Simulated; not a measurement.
Below is the output of a Python script on the Python package of the program (0.2.0) that makes a comparison of functionals at one structure of ScH2, space group Fm-3m. Write a script that gives it. Use (first run): PBEsol, PAW, the default cutoff (420 eV here), 8×8×8 k-points, cold smearing of 0.1 eV. The script varies functional: pbesol, r2scan, blyp, lda, revpbe.

`POSCAR_sch2`
```text
ScH2
1.0
   0.00000000    2.39157500    2.39157500
   2.39157500    0.00000000    2.39157500
   2.39157500    2.39157500    0.00000000
Sc H
1 2
Direct
   0.00000000    0.00000000    0.00000000
   0.25000000    0.25000000    0.25000000
   0.75000000    0.75000000    0.75000000
```

```console
$ python run_xc.py
functional  F/atom (eV)  iterations  P (GPa)  max force (eV/A)  k-points
    pbesol   -714.95522           6 -3.45653               0.0        29
    r2scan   -724.91369           6 -1.19019               0.0        29
      blyp   -725.19567           6  2.18408               0.0        29
       lda   -707.51897           6 -6.10238               0.0        29
    revpbe   -724.23350           5  1.38738               0.0        29
```

One script that gives this output:

Script `run_xc.py`:
```python
'''Functional comparison for ScH2 (totals differ with the potentials too).'''

import warnings

import dft as az
from ase.io import read
import pandas as pd


def main() -> None:
    warnings.simplefilter('ignore', az.DeckWarning)

    atoms = read('POSCAR_sch2', format='vasp')
    cell = az.Crystal.from_ase(atoms)

    calculation = (
        cell.calculation()
        .occupations('cold')
        .kpoints(spacing=0.29)
        .forces()
        .stress()
    )

    rows = []
    for value in ['pbesol', 'r2scan', 'blyp', 'lda', 'revpbe']:
        data = calculation.functional(value).run(threads=1).report
        rows.append((value, data['free_energy_ev'] / len(data['lattice']['sites']), data['n_iterations'], sum(data['stress_gpa'][i][i] for i in range(3)) / 3, max(abs(f) for row in data['forces_ev_ang'] for f in row), data['n_kpoints']))

    table = pd.DataFrame(rows, columns=['functional', 'F/atom (eV)', 'iterations', 'P (GPa)', 'max force (eV/A)', 'k-points'])
    print(table.round(5).to_string(index=False))


if __name__ == '__main__':
    main()
```

From lowest to highest: LDA (-6.1 GPa), PBEsol (-3.5 GPa), r2SCAN (-1.2 GPa), revPBE (1.4 GPa) and BLYP (2.2 GPa). At a fixed cell a lower pressure usually means a smaller equilibrium volume, so LDA prefers the smallest cell and BLYP the largest.

Caveats:
- BLYP can be off by several per cent in the lattices of metals, and by several GPa in the pressure at a fixed cell.
- The mesh is modest for a metal, so energies can be off by several to tens of meV an atom and pressures by half a GPa or more; differences at equal mesh fare better.
- Forces vanish by symmetry here and test nothing.
- Pressure is positive in compression.
- The starting cell is as deposited in a crystallographic database; the results hold for this polymorph, which needn't be the stable one.
- Total energies of different functionals can't be compared; pressures, moments and gaps at this one structure can.

(Lines on the test bed's own set-up are left out of the output.)

Timing: 6 timed runs behind this (inputs of 3 atoms) took 0.34 to 3.5 s of wall time each (median 0.4 s), on one thread (processor not recorded). The program was a development build.
